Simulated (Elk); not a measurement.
A run of Elk 11.2.3 (patched build) is set up as follows.

elk.in

```
tasks
  0
  33
  43
  53

xctype
  20

rgkmax
  8.0

gmaxvr
  14.0

lmaxapw
  9

lmaxo
  8

nrmtscf
  1.5

nempty
  8

epspot
  1e-06

epsengy
  1e-05

maxscl
  120

stype
  3

swidth
  0.001837466

tforce
  .true.

plot3d
  0 0 0
  1 0 0
  0 1 0
  0 0 1
  13 13 89

tshift
  .false.

sppath
  './'

avec
  6.60048200184 0.00000000000 0.00000000000
  0.00000000000 6.60048200184 0.00000000000
  0.00000000000 0.00000000000 47.01487419979

atoms
  1
  'Pb.in'
  5
  0.5000000000 0.5000000000 0.3014566385   0.000 0.000 0.000
  0.0000000000 0.0000000000 0.4007283192   0.000 0.000 0.000
  0.5000000000 0.5000000000 0.5000000000   0.000 0.000 0.000
  0.0000000000 0.0000000000 0.5992716808   0.000 0.000 0.000
  0.5000000000 0.5000000000 0.6985433615   0.000 0.000 0.000

ngridk
  6 6 1
```

File Pb.in:

```
 'Pb'                                       : spsymb
 'lead'                                     : spname
  -82.0000                                  : spzn
   377702.4943                              : spmass
  0.220863E-06    2.8000    53.2955    700    : rminsp, rmt, rmaxsp, nrmt
  24                                        : nstsp
   1   0   1   2.00000  T                   : nsp, lsp, ksp, occsp, spcore
   2   0   1   2.00000  T
   2   1   1   2.00000  T
   2   1   2   4.00000  T
   3   0   1   2.00000  T
   3   1   1   2.00000  T
   3   1   2   4.00000  T
   3   2   2   4.00000  T
   3   2   3   6.00000  T
   4   0   1   2.00000  T
   4   1   1   2.00000  T
   4   1   2   4.00000  T
   4   2   2   4.00000  T
   4   2   3   6.00000  T
   4   3   3   6.00000  T
   4   3   4   8.00000  T
   5   0   1   2.00000  T
   5   1   1   2.00000  T
   5   1   2   4.00000  T
   5   2   2   4.00000  F
   5   2   3   6.00000  F
   6   0   1   2.00000  F
   6   1   1   1.00000  F
   6   1   2   1.00000  F
   1                                        : apword
    0.1500   0  F                           : apwe0, apwdm, apwve
   0                                        : nlx
   5                                        : nlorb
   0   2                                    : lorbl, lorbord
    0.1500   0  F                           : lorbe0, lorbdm, lorbve
    0.1500   1  F
   1   2                                    : lorbl, lorbord
    0.1500   0  F                           : lorbe0, lorbdm, lorbve
    0.1500   1  F
   2   2                                    : lorbl, lorbord
    0.1500   0  F                           : lorbe0, lorbdm, lorbve
    0.1500   1  F
   2   2                                    : lorbl, lorbord
    0.1500   0  F                           : lorbe0, lorbdm, lorbve
   -0.7322   0  T
   0   2                                    : lorbl, lorbord
    0.1500   0  F                           : lorbe0, lorbdm, lorbve
   -0.4439   0  T
```

Potentials or basis: APW+lo.

Run with:

```sh
$ OMP_NUM_THREADS=8 elk
```

Problem. Estimate the band gap on the k mesh.

Solution. None (metal or under the smearing width).

Problem. What does it give for the largest force?

Solution. 0.169 eV/Å.

Problem. Predict the density of states at the Fermi level.

Solution. 6.29 states/eV per cell.

Problem. Predict the work function.

Solution. 3.78 eV.

Forces on the atoms (eV/Å):
```
Pb   0.000  0.000 -0.033
Pb   0.000  0.000 -0.169
Pb   0.000  0.000  0.000
Pb   0.000  0.000  0.169
Pb   0.000  0.000  0.033
```

Caveat: levels beside a vacuum are less certain in this program; with lmaxo under 10 this program's forces and energies of distorted or low-symmetry cells aren't converged; forces at this basis size can be off by some per cent; some core charge leaks from the spheres. The run has no spin-orbit coupling, so splittings on Pb are missing.

The PBE single point behind this (5 atoms in its input) took 54 s on 8 threads of Arm Neoverse V2. The host was shared with other jobs.
